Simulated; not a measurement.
# Ionic part of the dielectric constant of YOF, mode by mode

These are results of DFT LDA, scalar-relativistic, plane waves, PAW, not measurements. Settings: 420 eV plane-wave cutoff, Γ-centred 6×6×6 mesh, fixed occupations. No spin polarisation. Phonons by linear response, acoustic sum rule imposed.

Symmetry: R-3m, No. 166, trigonal system. The conventional cell has a = 3.738 Å, b = 3.738 Å, c = 18.574 Å, α = 90.00°, β = 90.00°, γ = 120.00°. Y (site symmetry 3m) is surrounded by 4 O at 2.23 to 2.24 Å and 4 F at 2.37 to 2.39 Å. O (site symmetry 3m) is surrounded by 4 Y at 2.23 to 2.24 Å. F (site symmetry 3m) is surrounded by 4 Y at 2.37 to 2.39 Å and 3 F at 2.54 Å and 3 O at 2.67 Å.

The primitive cell has V = 74.90 Å³ and ε∞,zz = 3.338. Each polar mode adds Δε = (4.92064×10⁷/V)·S/ν² along z, with S its oscillator strength in e²/amu, ν in cm⁻¹ and V in Å³.

Problem. From these modes, find each Δε and ε0,zz.
```
ν (cm⁻¹) S_zz (e²/amu)
   263.0         0.7972
   492.2         0.2252
```

Solution.
| ν (cm⁻¹) | Δε |
| --- | --- |
| 263.0 | 7.57 |
| 492.2 | 0.61 |

The sum is 8.182, so ε0,zz = 11.52; the run's tensor has 11.52.

Problem. Where do the longitudinal modes lie for a wave vector along z?

Solution. At 409, 587 cm⁻¹. The Lyddane–Sachs–Teller product Π(ν_LO/ν_TO)² = 3.45 matches ε0/ε∞ = 3.45.

Cost: 1 run of about 1.7 core-minutes, on AMD EPYC 9R45 (Zen 5) (shared hosts).

The static response along z is mainly ionic: the lattice contributes 8.182 against an electronic 3.338, as expected for a strongly polar, wide-gap insulator. Nearly all of the lattice part comes from the 263.0 cm⁻¹ mode, whose larger oscillator strength and lower frequency favour it in almost equal measure. This suggests that oxygen and fluorine move largely together against yttrium in that mode, so that their dipoles add, while in the upper mode they partly cancel; the eigenvectors would be needed to confirm it.

The upper mode's weak oscillator strength does not conflict with a longitudinal frequency as high as 587 cm⁻¹. The macroscopic field couples polar modes of the same symmetry, so the longitudinal modes need not keep the displacement patterns of the transverse ones, and pairing them by frequency order can mislead. The Lyddane–Sachs–Teller agreement follows from the harmonic model itself, and so confirms internal consistency rather than the accuracy of the permittivity. The dielectric anisotropy remains open without the in-plane response.
